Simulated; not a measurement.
## What moves the field gradients of CeI4O12?

Cell of run 1: a COD entry, its atoms then relaxed with PBE in this cell.

Space group P4_2/n:1 (No. 86); a = 9.9000, c = 5.3200 Å.

| site | Wyckoff | site symmetry | x | y | z |
| --- | --- | --- | --- | --- | --- |
| Ce | 2b | -4.. | 0.0000 | 0.0000 | 0.5000 |
| I | 8g | 1 | 0.2764 | 0.9967 | 0.0344 |
| O11 | 8g | 1 | 0.1956 | 0.9119 | 0.3032 |
| O19 | 8g | 1 | 0.1527 | 0.9228 | 0.8079 |
| O27 | 8g | 1 | 0.4124 | 0.8761 | 0.9893 |

One atom of each set is listed.

All runs are DFT with the program (plane waves and PAW, scalar-relativistic unless spin–orbit coupling is named, Γ-centred meshes, Fermi–Dirac smearing where given) in this cell.

Run 1: PBE, atoms relaxed; 420 eV, 2×2×4 k-points, smearing 0.02 eV.
Run 2: r2SCAN, at the relaxed atoms; 500 eV, 2×2×4 k-points, smearing 0.02 eV.
Run 3: PBE, gradients read without the response of the cores, at the relaxed atoms; 420 eV, 2×2×4 k-points, smearing 0.02 eV.

| run | I V_zz (η) | O11 V_zz (η) | O27 V_zz (η) |
| --- | --- | --- | --- |
| 1 | -50.6 (0.28) | 14.54 (0.18) | 13.69 (0.47) |
| 2 | ? | ? | ? |
| 3 | -49.0 (0.27) | 14.93 (0.18) | 14.06 (0.47) |

V_zz in 10²¹ V/m²; 3 of the 5 sets of like atoms are followed.

Problem. Estimate the row of run 2.

Solution. I: -53.5 (0.28); O11: 15.37 (0.19); O27: 14.42 (0.46). It lies nearest to run 1, from whose tensors on these sites it differs by 2.94 at most (largest principal value of the difference, on I). Taken one at a time, the functional (r2SCAN with its higher cutoff) moves the tensors on these sites by up to 2.94 (largest principal value of the change, on I), the response of the cores by 1.55 (I).

Without spin–orbit coupling the gradients at and beside I can be off by some per cent, at some sites by more. The database positions were far from equilibrium, so the relaxed structure may not be the compound's real one. With these PAW files V_zz is typically within 2 to 3 % of all-electron values, but misses above 10 % occur on I. In run 2 the atoms aren't at the calculated equilibrium (largest force 0.89 eV/Å).

Timing: 3 timed runs behind this (inputs of 34 atoms) needed 2.7 to 12 min of wall time each, on one thread of Arm Neoverse V2. Launch command: `dft run input.yaml --threads 1 --pin off --max-ram 3072MiB --backend cpu --events-out ev --progress --plain --runs-dir out`. The hosts were shared with other jobs. The program was a development build.
